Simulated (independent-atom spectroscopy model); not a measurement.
Calculated for a thin film: kinematic factor at the mean atomic weight, Rutherford cross section in the laboratory frame with L'Ecuyer screening, area = atoms × cross section. Energy loss, isotope splitting and nuclear resonances are left out, resolution is ideal, and atoms about as light as the ion give no peak. Conditions: 2 MeV ⁴He ions, scattering angle 120°.

**Question.** Which composition gives this spectrum?

```
energy (keV)  relative intensity
         927                 4.3
        1300                 2.8
        1797               100.0
```

In this model the signal per atom, relative to the largest, is 0.0261 for the peak at 927, 0.0838 for the peak at 1300, 1.00 for the peak at 1797.

A. Cd₃SiO₅
B. Cd₂SiO
C. Cd₂SiO₄
D. Cd₂Si₂O₅

**Answer.** A. Assignments: 927 O, 1300 Si, 1797 Cd. Intensity over signal per atom gives O 4.3/0.0261 ≈ 170, Si 2.8/0.0838 ≈ 33, Cd 100.0/1.00 ≈ 100, in the ratio 5 : 1 : 3.
